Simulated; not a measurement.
Varying the input for Ca

The reference input for the program (plane-wave DFT with PAW):

```yaml
crystal:
  lattice:
    - [-3.7227727908, 3.727764615, 3.3301431152]
    - [3.7227727908, -3.727764615, 3.3301431152]
    - [3.7227727908, 3.727764615, -3.3301431152]
  atoms:
    - { symbol: Ca, position: [0.17042253, 0.67082988, 0.84125241] }
    - { symbol: Ca, position: [0.82957747, 0.32917012, 0.15874759] }
    - { symbol: Ca, position: [0.67042253, 0.82917012, 0.49959265] }
    - { symbol: Ca, position: [0.32957747, 0.17082988, 0.50040735] }
basis:
  ecutwfc: 420
kpoints:
  mp_grid: { grid: [4, 4, 4] }
hamiltonian:
  xc: pbe
scf:
  occupations: { method: gaussian, width: 0.1 }
output:
  forces: true
  stress: true
  eigenvalues: true
```

Command:

```bash
dft run input.yaml --threads 1 --pin off --max-ram 1331MiB --backend cpu --events-out ev --progress --plain --runs-dir out
```

The run converges in 7 SCF iterations on 18 irreducible k-points: pressure -0.37 GPa, largest force 0.004 eV/Å, no gap.

The inputs are trials, many of them unsound on purpose. Their numbers show the effect of the settings and aren't properties of the material. Each trial's input is given as a difference from the reference's; energies are extrapolated to zero smearing where there is one, and pressure is positive in compression. Charged cells sit in a uniform background, and their pressures hang on that convention.

Trial 1:

```diff
 scf:
+  lower_state_search: true
+  max_iter: 53
```

The program refuses the input:

```text
Error: YAML parse error: error: line 19 column 3: unknown variant `true`, expected one of off, light, standard, full
```

Trial 2 (atom left out):

```diff
 crystal:
   atoms:
-    - { symbol: Ca, position: [0.17042253, 0.67082988, 0.84125241] }
 kpoints:
-  mp_grid: { grid: [4, 4, 4] }
+  mp_grid: { grid: [1, 1, 5] }
```

The run converges in 10 SCF iterations on 3 irreducible k-points: pressure -1.93 GPa, largest force 0.358 eV/Å, no gap.

Trial 3:

```diff
 scf:
+  lower_state_search: "off"
```

The run converges in 7 SCF iterations on 18 irreducible k-points: the reference's energy to 0.01 meV per atom, pressure -0.37 GPa, largest force 0.004 eV/Å, no gap.

Trial 4:

```diff
+total_charge: 0.1
 kpoints:
-  mp_grid: { grid: [4, 4, 4] }
+  mp_grid: { grid: [1, 1, 1] }
+magnetization:
+  spin_polarized: true
+  initial_magnetization: 1.0
```

The run converges in 17 SCF iterations on 1 irreducible k-point: pressure -2.71 GPa (with the neutralising background of the charged cell), largest force 0.051 eV/Å, no gap, cell moment 5.90 μB.

Trial 5:

```diff
-basis:
-  ecutwfc: 420
+basis: {}
 hamiltonian:
+  pseudopotentials: { kind: nc }
 scf:
+  max_iter: 82
 output:
+  band_gap: true
+magnetization:
+  magnetic_field: [0, 0, 5]
```

The program refuses the input:

```text
Error: YAML parse error: error: line 24 column 3: unknown field `band_gap`, expected one of write_density, write_potential, write_potential_components, volumetric_format, write_bands, fatbands, populations, hubbard, elf, band_densities, bader, dos, optics, efg, charged_corrections, wannier …
```

Next try, without the unknown key:

```diff
 output:
-  band_gap: true
```

The program refuses the input:

```text
Error: inconsistent input (magnetization.spin_polarized): false but per-atom `spin:`, `per_species`, `initial_magnetization`, `magnetic_field`, or `spin_locking` is set
```

Next try, with these keys changed back:

```diff
-magnetization:
-  magnetic_field: [0, 0, 5]
```

The run converges in 8 SCF iterations on 18 irreducible k-points: at 925 eV, the cutoff that these potentials take when none is typed, pressure -0.38 GPa, largest force 0.004 eV/Å, no gap.

Trial 6:

```diff
+total_charge: -0.5
 scf:
-  occupations: { method: gaussian, width: 0.1 }
+  occupations: { method: gaussian, width: 0.14 }
```

The run converges in 8 SCF iterations on 18 irreducible k-points: pressure -1.70 GPa (with the neutralising background of the charged cell), largest force 0.014 eV/Å, no gap.